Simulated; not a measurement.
# BiO: the effect of functional

BiO:

```
Bi O
1.0
     2.02622    1.16984    3.16342
    -2.02622    1.16984    3.16342
     0.00000   -2.33967    3.16342
Bi O
1 1
Direct
  0.00727 0.00727 0.00727
  0.26773 0.26773 0.26773
```

The cell comes from a database or a generator and needn't be the stable form of this composition.

The cell isn't the ideal one: volume scaled by 1.04.

Alike in all runs:

```yaml
Program: an electronic-structure code
Task: single point
Potentials_or_basis: built-in PAW
k_mesh: 8 × 8 × 8
Occupations: fermi-dirac, width 0.05 eV
Spin: no spin polarisation
```

```tsv
functional	cutoff	pressure (GPa)	largest force (eV/Å)
LDA	420 eV (not typed: the program's choice for these potentials)	?	?
PBEsol	420 eV (not typed: the program's choice for these potentials)	-5.6	0.05
r2SCAN	500 eV (not typed: the program's choice for these potentials)	-4.8	0.01
```

Problem. What does the run with functional LDA give?

Solution. Pressure -7.6 GPa; largest force 0.06 eV/Å.

Caveats: an odd number of electrons without spin polarisation forces a metal; a magnetic or distorted state may lie lower; the PAW data sets come from PBE, with cores solved anew for the run's functional, which leaves a small shift of forces and pressure.

Runs at the PBE level aren't shown here.

Wall-clock times with 2 atoms in the input: PBEsol single point, 3.8 s; LDA single point, 5 s; r2SCAN single point, 9.6 s. They ran on 2 threads of Intel Xeon at 2.5 GHz (Skylake/Cascade Lake). Each time covers all that its run computed. The hosts were shared with other jobs. The program was a development build.
